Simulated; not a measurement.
## CuNi (Cmmm) as a metal

```
Cu Ni
1.0
     1.28751   -2.04825    0.00000
     1.28751    2.04825    0.00000
     0.00000    0.00000    4.10940
Cu Ni
1 1
Cartesian
  1.2875 0.0000 2.0547
  0.0000 0.0000 0.0000
```

Computed, not measured; unless marked otherwise by PBEsol, all-electron LAPW, scalar-relativistic. k mesh 16×16×10, fine mesh 24×24×16, Fermi-Dirac smearing of 0.050 eV, basis error target 1 meV/atom. The cell was relaxed by PAW under this functional. This phase needn't be the one found at ambient conditions.

Levels and slopes are solved on a 24×24×16 mesh, and each state is taken as quadratic over its cell.

What is the density of states at the Fermi level, and which bare Sommerfeld coefficient follows?

N(E_F) = 0.779 states/eV/atom (both spins), so γ = (π²/3) k_B² N(E_F) = 1.84 mJ/(mol-atom K²) without electron-phonon or spin-fluctuation enhancement.

What Drude plasma energy and σ/τ do the band velocities give?

(ħω_p,α)² = (e²/ε₀VN_k) Σ_nkσ (∂E/∂k_α)² δ(E − E_F) gives ħω_p = (5.94, 6.00, 4.66) eV along x, y, z, and σ/τ = ε₀ω_p² = 7.2×10²⁰ Ω⁻¹m⁻¹s⁻¹ along x. Weighted by the density of states, the mean Fermi speed is 0.383×10⁶ m/s; the surface has an area of 22.5 Å⁻² for each spin direction.

Which bands cross the Fermi level, and what do they carry?

```json
{"band": "1", "filled part": "0.97", "N (states/eV/cell)": "0.464", "speed (10⁶ m/s)": "0.28", "5th to 95th percentile": "0.09 to 0.53", "area (Å⁻²)": "4.89", "filling": "nearly full"}
{"band": "2", "filled part": "0.45", "N (states/eV/cell)": "0.742", "speed (10⁶ m/s)": "0.411", "5th to 95th percentile": "0.25 to 0.60", "area (Å⁻²)": "11.5", "filling": "partly filled"}
{"band": "3", "filled part": "0.09", "N (states/eV/cell)": "0.352", "speed (10⁶ m/s)": "0.462", "5th to 95th percentile": "0.24 to 0.62", "area (Å⁻²)": "6.12", "filling": "nearly empty"}
```

Map the plane k₃ = 0 of the mesh: how many bands lie under the Fermi level at each point, counted from the least on the plane?

k₁ runs to the right and k₂ upwards, each from −½ to ½ with 0 in the middle (the axes needn't be at right angles):
```
111111111111001111111111
111111111111111111111111
111222222222211111111111
111222222222221111111111
111222222222222111111111
111222222222222211111111
111222222222222221111111
111222222222222222111111
111222222222222222211111
111222222222222222221111
111222222223222222222110
001222222222322222222210
101122222222232222222211
111112222222222222222211
111111222222222222222211
111111122222222222222211
111111112222222222222211
111111111222222222222211
111111111122222222222211
111111111112222222222211
111111111111222222222211
111111111111111111111111
111111111110011111111111
111111111111011111111111
```

Tabulate the nesting function ξ(q) = Σ δ(ε_k) δ(ε_k+q) on the lines that the mesh holds, over its zone mean.

The deltas are Gaussians of 0.1 to 0.2 eV, set by mesh and band speed, and are averaged over mesh cells, which smears them further. ξ grows towards q = 0 in any metal, and zigzags from point to point can be the mesh's; no second mesh was run.

```
Fine mesh : 24, 24, 16
```

```
   line   part  nesting
Gamma-Y  0.167    1.726
Gamma-Y  0.333     1.29
Gamma-Y    0.5    1.123
Gamma-Y  0.667    1.068
Gamma-Y  0.833     1.33
Gamma-Y      1    1.565
Gamma-Z   0.25    2.362
Gamma-Z    0.5    2.182
Gamma-Z   0.75    2.125
Gamma-Z      1      2.1
    T-Y      0    1.337
    T-Y   0.25    1.333
    T-Y    0.5    1.322
    T-Y   0.75    1.369
    T-Y      1    1.565
Gamma-S  0.167    1.554
Gamma-S  0.333    1.128
Gamma-S    0.5   0.9087
Gamma-S  0.667   0.9194
Gamma-S  0.833    1.098
Gamma-S      1    1.108
    S-R      0    1.108
    S-R   0.25     1.17
    S-R    0.5    1.095
    S-R   0.75   0.9971
    S-R      1   0.9914
    R-Z      0   0.9914
    R-Z  0.167   0.9822
    R-Z  0.333   0.7867
    R-Z    0.5   0.8245
    R-Z  0.667      1.1
    R-Z  0.833      1.3
    R-Z      1      2.1
    Z-T      0      2.1
    Z-T  0.167     1.22
    Z-T  0.333    1.018
    Z-T    0.5   0.9187
    Z-T  0.667   0.8852
    Z-T  0.833    1.169
    Z-T      1    1.337
```

On PAW files the program sums the optical response inside the mesh cells, interband lines and its own Drude term. Where does ε₁ rise through zero (a sharp plasmon if ε₂ is small there), and how much light is reflected?

- Fine mesh: 24, 24, 16
- Window top: 25 eV
- Line width: 0.25 eV
- Drude damping: 0.05 eV
- ε₁ rises through zero at x: 4.68, 7.72, 10.66 eV
- ε₂ there x: 4.37, 2.93, 2.54
- ε₁ rises through zero at y: 4.54, 10.71 eV
- ε₂ there y: 4.6, 2.34
- ε₁ rises through zero at z: 4.46, 10.32 eV
- ε₂ there z: 4.45, 2.45
- Plasma energy (x, y, z): 5.841, 5.842, 5.247 eV
- Reflectivity at 1 eV, x-polarised: 0.7652
- Reflectivity at 2 eV, x-polarised: 0.6556
- Reflectivity at 3 eV, x-polarised: 0.5704

The plasma energy here is the program's own sum at the run's smearing; it differs from the value above by up to 13 %, through mesh and smearing.

What does PAW give for the same cell?

N(E_F) = 0.783 states/eV/atom and ħω_p,x = 5.93 eV.

Caveats: no spin polarisation, a magnetic state may lie lower; filled d bands lie too high at this level, so their transitions start too early; these sums move with the mesh, by several per cent and more for small sheets; frozen-core PAW files fitted under PBE, their cores solved anew for the functional of the run.

Time and hardware: of two timed runs behind this (PBEsol band structure; inputs of 2 atoms), the shorter took 6 min of wall time and the longer 9.4 min, on 2 threads of Arm Neoverse V1. Launch command: `dft run input.yaml --threads 2 --pin off --max-ram 6144MiB --backend cpu --events-out ev --progress --plain --runs-dir out`. The hosts were shared, so the times are rough. The program was a development build.
